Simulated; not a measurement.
RbMnF3:

```xyz
5
Lattice="4.2325 0.0000 0.0000 0.0000 4.2325 0.0000 0.0000 0.0000 4.2325" Properties=species:S:1:pos:R:3 pbc="T T T"
Rb    0.0000    0.0000    0.0000
Mn    2.1162    2.1162    2.1162
F     0.0000    2.1162    2.1162
F     2.1162    2.1162    0.0000
F     2.1162    0.0000    2.1162
```

The cell is a database's computed one.

- Program: an electronic-structure code
- Task: single point
- Functional: PBE
- Potentials or basis: built-in PAW
- Cutoff: 420 eV (not typed: the program's choice for these potentials)
- k mesh: 6 × 6 × 6
- Occupations: fermi-dirac, width 0.05 eV
- Spin: collinear spin, ferromagnetic start
- Starting moments: [0.0, 4.0, 0.0, 0.0, 0.0] μB

On this cell: pressure 3.3 GPa; largest force zero by symmetry; net moment 5.00 μB per cell; site moments Rb +0.00; Mn +4.18; F +0.08 μB; band gap on the k mesh 1.58 eV, indirect (least direct gap 2.12 eV).

The same run follows on a disturbed copy (atoms moved at random, drawn with an rms of 0.05 Å):

```
Rb Mn F
1.0
     4.23247    0.00000    0.00000
     0.00000    4.23247    0.00000
     0.00000    0.00000    4.23247
Rb Mn F
1 1 3
Direct
  0.00570 0.00189 0.99707
  0.49879 0.50865 0.49382
  0.99692 0.50648 0.50230
  0.49440 0.50974 0.99940
  0.49815 0.00425 0.50350
```

Task: What does the disturbed cell give?

Result: The energy moves by +1.1 meV/atom; pressure 3.3 GPa; largest force 0.183 eV/Å; net moment 5.00 μB per cell; site moments Rb +0.00; Mn +4.16; F +0.08 μB; band gap on the k mesh 1.58 eV, indirect (least direct gap 2.12 eV).

Forces on the atoms (eV/Å):
```
Rb  -0.071  0.054  0.008
Mn  -0.010 -0.119  0.139
F    0.038 -0.023 -0.032
F    0.032 -0.041 -0.076
F    0.011  0.130 -0.038
```

Caveats: a cell with one magnetic atom can't hold antiferromagnetic order, which such compounds often take.

A k mesh can miss the band edges.

Run times: of two timed runs behind this (PBE single point; inputs of 5 atoms), the shorter took 2.9 s of wall time and the longer 28 s, on 2 threads of AMD EPYC 7B13 (Zen 3). Launch command: `dft run input.yaml --threads 2 --pin off --max-ram 5120MiB --backend cpu --events-out ev --progress --plain --runs-dir out`. The hosts were shared, and the program was a development build.
